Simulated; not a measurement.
## Run record: elastic constants by finite strains of GaN (F-43m)

Computed with r²SCAN, all-electron LAPW, scalar-relativistic; not a measurement.

The cell comes from a PAW relaxation under the same functional.

The structure is one entry of a database and needn't be the stable phase.

Command line:

```sh
dft run input.yaml --threads 1 --pin off --max-ram 2560MiB --backend cpu --events-out ev --progress --plain --runs-dir out
```

input.yaml:

```yaml
crystal:
  lattice:
    - [0.0, 2.24894483806, 2.24894483806]
    - [2.24894483806, 0.0, 2.24894483806]
    - [2.24894483806, 2.24894483806, 0.0]
  atoms:
    - { symbol: Ga, position: [0.0, 0.0, 0.0] }
    - { symbol: "N", position: [0.25, 0.25, 0.25] }
kpoints:
  mp_grid: { grid: [10, 10, 10] }
scf:
  occupations: { method: fixed }
hamiltonian:
  xc: r2scan
  pseudopotentials: { kind: all_electron, lapw: { basis_error: 0.001 } }
elastic:
  mode: relaxed_ion
  stencil: four_point
  amplitude: 0.003
```

The program printed:

```
Warning: RAYON_NUM_THREADS=1 ignored (pool sized by the plan → 1); use --threads N
LAPW: plane waves up to 10.889 Å⁻¹, error target 1.0e-3 eV per atom; small_component_spin mean_spin; N in spheres of 0.826 Å, 7 of its electrons in bands, Dirac shells []; Ga in spheres of 1.063 Å, 21 of its electrons in bands, ...
Engine: dft, aarch64-unknown-linux-gnu
Pseudopotentials: kind: all_electron
Pseudopotential: Ga, LAPW, valence charge 21, lapw/all_electron/scalar/gaussian/Ga, Koelling and Harmon's equation, gaussian nucleus
Pseudopotential: N, LAPW, valence charge 7, lapw/all_electron/scalar/gaussian/N, Koelling and Harmon's equation, gaussian nucleus
Functional definition: r2SCAN
  parameter k0 = 0.174
  parameter k1 = 0.065
  parameter a1 = 4.9479
  exchange = r2scan_x(k0 = k0, k1 = k1, a1 = a1)
  correlation = r2scan_c
davidson cushion auto → on  (no smearing: the cushion is to keep the highest requested band from converging to the state above it; pin scf.eigensolver.cushion to override)
Crystal: 2 atoms, lattice volume = 22.749 Å³
Basis set: ecut = 451.74194727819247 eV, 531 PW (Γ), exchange–correlation at level 3
Bands: 18, of which v1, the nominal top of the filled ones, is band 14 counted from 1 (13 counted from 0)
Symmetry: 24 space group operations
Space group: F-43m (ITA 216), of the structure as read, at distance tolerance 2.8e-5 Å
k-points: 47 of 1000 (time reversal used)
Non-local potential: Ga, projectors of the file, none
Non-local potential: N, projectors of the file, none
Initial density: superposition of atomic densities (chi_scale 0.1, normalization cell, long waves kept (reshape's long-wave potential 0.00 eV rms))
Initial wavefunctions: plane waves of lowest kinetic energy (no species holds an atomic orbital)
Functional: x = r2scan, c = r2scan; τ floored in thin density (d = 2e-4 eV/Å³)
iter 1 solved again at ethr=1.82e-2 eV; its pass at ethr=1.00e-1 eV (dr2=5.10e0 eV) is discarded
SCF iter   1: F=—  HF=-54402.682991 eV  |F-HF|=—  |Δ(HF+E_count)|=         —  Δρ=1.33e-1  dr2=5.10e0  dr2_τ=9.14e-1  ethr=1.82e-2  ⟨swp⟩=2.0  Hψ=5459  notcnv=0
preconditioner: auto → none  [insulator: Δε(μ)=3.326 eV  Ē_g=19.465 eV  n_scr=14 (ndim 8)  ℏωp=33.0 eV  f_vac=0.000  ε∞_Penn≈3.9]
iter 2 solved again at ethr=1.13e-3 eV; its pass at ethr=1.82e-2 eV (dr2=3.18e-1 eV) is discarded
SCF iter   2: F=—  HF=-54401.329985 eV  |F-HF|=—  |Δ(HF+E_count)|=    1.35e0  Δρ=4.54e-2  dr2=3.18e-1  dr2_τ=1.29e0  ethr=1.13e-3  ⟨swp⟩=2.0  Hψ=4568  notcnv=0
SCF iter   3: F=—  HF=-54401.099593 eV  |F-HF|=—  |Δ(HF+E_count)|=   2.30e-1  Δρ=1.56e-2  dr2=4.30e-2  dr2_τ=3.13e-2  ethr=1.13e-3  ⟨swp⟩=3.0  Hψ=2718  notcnv=0
SCF iter   4: F=—  HF=-54401.121491 eV  |F-HF|=—  |Δ(HF+E_count)|=         —  Δρ=2.65e-3  dr2=1.29e-3  dr2_τ=1.07e-1  ethr=1.53e-4  ⟨swp⟩=3.0  Hψ=2658  notcnv=0
the basis was enlarged: its passes take 1.1 MiB over the memory plan, 1 of 1 planned eigensolver slots
SCF iter   5: F=—  HF=-54401.117353 eV  |F-HF|=—  |Δ(HF+E_count)|=   4.14e-3  Δρ=3.60e-4  dr2=2.45e-5  dr2_τ=1.88e-4  ethr=4.61e-6  ⟨swp⟩=3.0  Hψ=2931  notcnv=0
[... 135 lines left out ...]
SCF iter   3: F=-54401.116947 eV  HF=-54401.116947 eV  |F-HF|=4.37e-11  |Δ(HF+E_count)|=  7.28e-12  Δρ=1.16e-8  dr2=1.17e-14  dr2_τ=1.55e-14  ethr=4.42e-12 (applied; sched 1.00e-12)  ⟨swp⟩=2.0  Hψ=8745  notcnv=0
SCF 19 converged in 3 iterations: F = -54401.116947 eV  dr2 = 1.17e-14
SCF converged after 2 iterations
Free energy (F): -54401.117359 eV
Harris-Foulkes:  -54401.117359 eV  (|F-HF|=9.46e-11)
Internal energy: -54401.117359 eV  (E = F + TS)
E sigma→0 (E₀):  -54401.117359 eV
Fermi energy:    11.224161 eV
--- Per-component energies (eV) ---
  E_band       = -1497.138218
  E_kinetic    = 55435.113715
  E_xc         = -2260.575652
  E_electrostatic = -107575.655423  (all electrons and nuclei)
  E_smearing   = -0.000000  (= −TS)
  E_closure    = 0.000000  (closes the sum)
  Σ components = -54401.117359   (vs F -54401.117359, Δ=0.00e0)
  Basis errors (estimates in eV, not in F): energy 5.4e-4 per atom: plane waves 4.9e-4 (2.9e-4 summed), levels above the bands 0.0e0, relativity 4.1e-8, radial functions 4.9e-5, core shells 7.2e-10; eigenvalues (radial functions ...
--- Forces (eV/Å), atoms counted from 1 ---
  atom   1  Ga    -0.00000000     0.00000000    -0.00000000
  atom   2  N      0.00000000    -0.00000000     0.00000000
  max |Σ_I F_I| component: 4.63e-17 eV/Å
--- Stress (GPa, compression-positive) ---
        0.117173       0.000000      -0.000000
        0.000000       0.117173       0.000000
       -0.000000       0.000000       0.117173
  P = ⅓ Tr σ = 0.1172 GPa (1.172 kbar)
--- Elastic constants: 2 strain directions × 4 members + reference (group order 24) ---
  dense FFT box of the reference and of every strained cell: 24×24×24
  strains applied: 11, 23; error gains: componentwise 1.00 (the most a stress slope's error grows in a printed constant), spectral 1.73 (1 for all six strains in a standard setting)
  C = ∂σ_k/∂η_j (tension-positive GPa; Voigt order 11 22 33 23 13 12):
       284.386    152.676    152.676     -0.000      0.000      0.000
       152.676    284.386    152.676      0.000      0.000     -0.000
       152.676    152.676    284.386      0.000      0.000      0.000
         0.000     -0.000     -0.000    161.360      0.000      0.000
         0.000      0.000      0.000     -0.000    161.360      0.000
         0.000     -0.000      0.000     -0.000      0.000    161.360
  reference stress σ⁰ (GPa):     -0.117     -0.117     -0.117     -0.000     -0.000     -0.000
  no Pulay correction (none for the plane-wave cutoff is built on LAPW): the batch's stresses and constants are at fixed plane waves
  C* (energy form; C + prestress term) asymmetry max|C*_kj − C*_jk| = 5.684e-14 GPa — a small one proves nothing (zero by symmetry where the batch's group is 432, −43m or m−3m); a large one is finite-difference/SCF noise where ...
  moduli (Voigt/Reuss/Hill, GPa): K = 196.58/196.58/196.58   G = 123.16/102.12/112.64   E = 283.73   ν = 0.259
  mechanically stable: yes (min eigenvalue of sym C = 131.71 GPa)
  where every solve meets its electron count the energy-path curvature estimates C_jj along a normal strain and C_jj − ¼(σ⁰_aa + σ⁰_bb) along a shear (ab), closely only under elastic.basis: deformed
  strain η (Voigt 11):  stress-route row diagonal C_11 = 284.39 GPa, energy-path curvature d²(F+E_count)/dδ²/Ω₀ = 284.38 GPa
    cells at ±δ against ±2δ: C31 152.68 and 152.71 GPa, apart by 0.01 % of the column's largest entry
         δ    σ_11 (GPa)             F (eV)   n_scf  n_hpsi   n_pw
    -6.000e-3      -1.8316      -54401.1165301       8   60379    531   relax 0 steps, max|allowed force component| 5.55e-17 eV/Å
    -3.000e-3      -0.9724      -54401.1171274       8   60538    531   relax 0 steps, max|allowed force component| 5.55e-17 eV/Å
     3.000e-3       0.7340      -54401.1172281       8   60531    531   relax 0 steps, max|allowed force component| 5.55e-17 eV/Å
     6.000e-3       1.5810      -54401.1167351       8   60402    531   relax 0 steps, max|allowed force component| 5.55e-17 eV/Å
  strain η (Voigt 23):  stress-route row diagonal C_44 = 161.36 GPa, energy-path curvature d²(F+E_count)/dδ²/Ω₀ = 161.43 GPa
    cells at ±δ against ±2δ: C44 161.36 and 161.36 GPa, apart by 0.00 % of the column's largest entry
         δ    σ_23 (GPa)             F (eV)   n_scf  n_hpsi   n_pw
    -6.000e-3      -0.9682      -54401.1169469       3   30800    531   relax 3 steps, max|allowed force component| 2.69e-6 eV/Å
    -3.000e-3      -0.4841      -54401.1172563       3   30804    531   relax 2 steps, max|allowed force component| 2.15e-6 eV/Å
     3.000e-3       0.4841      -54401.1172563       3   30800    531   relax 2 steps, max|allowed force component| 1.02e-7 eV/Å
     6.000e-3       0.9682      -54401.1169469       3   30803    531   relax 2 steps, max|allowed force component| 5.59e-6 eV/Å
```

The calculation finished and met its thresholds.

### Elastic constants

Elastic constants of a crystal by Kohn-Sham DFT: slopes of the stress over finite engineering strains of the given cell, Voigt indices, Cartesian axes as in the input.

```json
{
  "Pressure at rest": "0.117 GPa",
  "Least elastic eigenvalue": "131.7 GPa",
  "Elastically stable": "yes"
}
```

| index | elastic (GPa) |
| --- | --- |
| 11 | 284.4 |
| 12 | 152.7 |
| 44 | 161.4 |

Elastic moduli:

Hill averages of a grain aggregate, Debye temperature from the mean sound speed over directions.

```
Bulk modulus                     : 196.6 GPa
Shear modulus                    : 112.6 GPa
Young modulus                    : 283.7 GPa
Poisson ratio                    : 0.2594
Bulk over shear modulus          : 1.745
Elastic anisotropy index         : 1.03
Least young modulus              : 177.7 GPa
Largest young modulus            : 380.1 GPa
Longitudinal sound speed         : 7532 m/s
Transverse sound speed           : 4293 m/s
Elastic debye temperature        : 622.1 K
Linear compressibility (x, y, z) : 1.696, 1.696, 1.696 1/TPa
Zener ratio                      : 2.45
Cauchy pressure                  : -8.68 GPa
```

### Strained cells

Stress of each strained cell less that at rest, tension positive.

```csv
strain component,strain,stress xx (GPa),stress yy (GPa),stress zz (GPa),stress yz (GPa),stress xz (GPa),stress xy (GPa),relaxation steps
xx,-0.006,-1.714,-0.9364,-0.9364,0,0,0,0
xx,-0.003,-0.8552,-0.4631,-0.4631,0,0,0,0
xx,0.003,0.8512,0.453,0.453,0,0,0,0
xx,0.006,1.698,0.8961,0.8961,0,0,0,0
yz,-0.006,0.0007,-0.0035,-0.0035,-0.9682,0,0,3
yz,-0.003,0.0002,-0.0009,-0.0009,-0.4841,0,0,2
yz,0.003,0.0002,-0.0009,-0.0009,0.4841,0,0,2
yz,0.006,0.0007,-0.0035,-0.0035,0.9682,0,0,2
```

Caveats: constants at zero field, no piezoelectric stiffening; this zinc-blende form is metastable at ambient conditions.

It took 13 min on 1 thread of Arm Neoverse V1 (shared host), peak memory 0.65 GiB.
